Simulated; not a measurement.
Write the native input for the program that does the following.

```
Task                                : band structure
Functional                          : PBEsol
Potentials or basis                 : built-in PAW
Cutoff                              : 420 eV (not typed: the program's choice for these potentials)
k mesh                              : 9 × 9 × 6
Occupations                         : fermi-dirac, width 0.05 eV
Spin                                : spin-orbit coupling, no magnetisation
Path                                : [["G", "X", "M", "G", "Z", "R", "A", "Z"], ["X", "R"], ["M", "A"]]
Points for each segment of the path : 14
```

ZrTi:

```
CELL_PARAMETERS angstrom
3.11193 0.00000 0.00000
0.00000 3.11193 0.00000
0.00000 0.00000 4.19777
ATOMIC_POSITIONS crystal
Zr 0.50000 0.50000 0.50000
Ti 0.00000 0.00000 0.00000
```

The cell comes from a database or a generator and needn't be the stable form of this composition.

These files were run (other wordings do the same):

input.yaml

```yaml
crystal:
  lattice:
    - [3.111935, 0.0, 0.0]
    - [0.0, 3.111935, 0.0]
    - [0.0, 0.0, 4.197765]
  atoms:
    - { symbol: Zr, position: [0.5, 0.5, 0.5] }
    - { symbol: Ti, position: [0.0, 0.0, 0.0] }
hamiltonian:
  xc: pbesol
  pseudopotentials: { kind: paw_fr }
magnetization:
  noncollinear: true
  spin_orbit: true
kpoints:
  mp_grid: { grid: [9, 9, 6] }
  band_path:
    path:
      - [[0.0, 0.0, 0.0], [0.0, 0.5, 0.0], [0.5, 0.5, 0.0], [0.0, 0.0, 0.0], [0.0, 0.0, 0.5], [0.0, 0.5, 0.5], [0.5, 0.5, 0.5], [0.0, 0.0, 0.5]]
      - [[0.0, 0.5, 0.0], [0.0, 0.5, 0.5]]
      - [[0.5, 0.5, 0.0], [0.5, 0.5, 0.5]]
    npoints: 14
scf:
  occupations: { method: fermi_dirac, width: 0.05 }
  n_extra_bands: 6
output:
  forces: true
  stress: true
  eigenvalues: true
  fatbands: false
```

Potentials or basis: built-in PAW.

The run is started by

```sh
$ dft run input.yaml --threads 2 --pin off --max-ram 5632MiB --backend cpu --events-out ev --progress --plain --runs-dir out
```

It gave:

```
Pressure               : -4.1 GPa
Band gap on the k mesh : none (metal or under the smearing width)
```

Caveat: the PAW data sets come from PBE, with cores solved anew for the run's functional, which leaves a small shift of forces and pressure.

It took 7.1 s on 2 threads of Intel(R) Xeon(R) 6975P-C (Granite Rapids), on a shared host, peak memory 0.59 GiB.
